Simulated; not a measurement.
**A run on Cs₂WBr₆**

```yaml
crystal:
  lattice:
    - [0.0, 5.3665, 5.3665]
    - [5.3665, 0.0, 5.3665]
    - [5.3665, 5.3665, 0.0]
  atoms:
    - { symbol: Cs, position: [0.25, 0.25, 0.25] }
    - { symbol: Cs, position: [0.75, 0.75, 0.75] }
    - { symbol: W, position: [0.0, 0.0, 0.0], spin: 2.0 }
    - { symbol: Br, position: [0.762278263, 0.237721737, 0.237721737] }
    - { symbol: Br, position: [0.237721737, 0.762278263, 0.237721737] }
    - { symbol: Br, position: [0.237721737, 0.762278263, 0.762278263] }
    - { symbol: Br, position: [0.762278263, 0.237721737, 0.762278263] }
    - { symbol: Br, position: [0.237721737, 0.237721737, 0.762278263] }
    - { symbol: Br, position: [0.762278263, 0.762278263, 0.237721737] }
magnetization:
  spin_polarized: true
kpoints:
  mp_grid: { grid: [5, 5, 5] }
scf:
  occupations: { method: fermi_dirac, width: 0.3 }
  n_extra_bands: 0
  max_iter: 50
hamiltonian:
  xc: pbe
  pseudopotentials: { kind: paw }
output:
  forces: true
  stress: true
  populations: true
  efg:
    quadrupole_moments_barn: { Cs: -0.00343, Br: 0.2579 }
    contact_densities: true
```

```sh
dft run input.yaml --threads 1 --pin off --max-ram 2560MiB --backend cpu --events-out ev --progress --plain --runs-dir out
```

**Question.** Does this calculation finish, and if not, why?

**Answer.** The program refused the input. The input holds no extra empty bands under a smearing of 0.3 eV. The program says:

```
Error: inconsistent input (scf.n_extra_bands): n_bands = 37 cannot host the net starting moment |Σ_I m_I| = 2.0000 μB: with N_el = 74 the majority spin channel must hold (N_el + |M|)/2 = 38.0000 electrons at no more than one per band — at least 38 bands (37 bands cap the reachable moment at 2·n_bands − N_el = 0.0000 μB); raise scf.n_extra_bands until at least 38 bands are solved (omitted, it auto-derives to 53)
```

Against a sound input the change was `scf.n_extra_bands`: not typed → 0; `scf.occupations`: {method: fermi_dirac, width: 0.05} → {method: fermi_dirac, width: 0.3}; `scf.max_iter`: not typed → 50.

With the sound settings the run converges and gives V_zz (10²¹ V/m²) Br 23.4 (η 0.00), and under 0.004 at the other sites. These hold for the positions as typed, which a relaxation reached. The run finds no gap above 0.1 eV (a metal, or nearly one), so the gradients can move by 10 % or more with the k-mesh. Without spin–orbit coupling the gradients at and beside W can be off by some per cent, at some sites by more. Semilocal functionals make gaps too small and can close them, so the real compound need not be a metal. All moments are parallel here, as the start or the cell imposes; many such compounds order antiparallel, where fields and spin densities carried over to other atoms largely cancel. The magnetic order is the one that the run reached from its start moments, not necessarily the measured one.
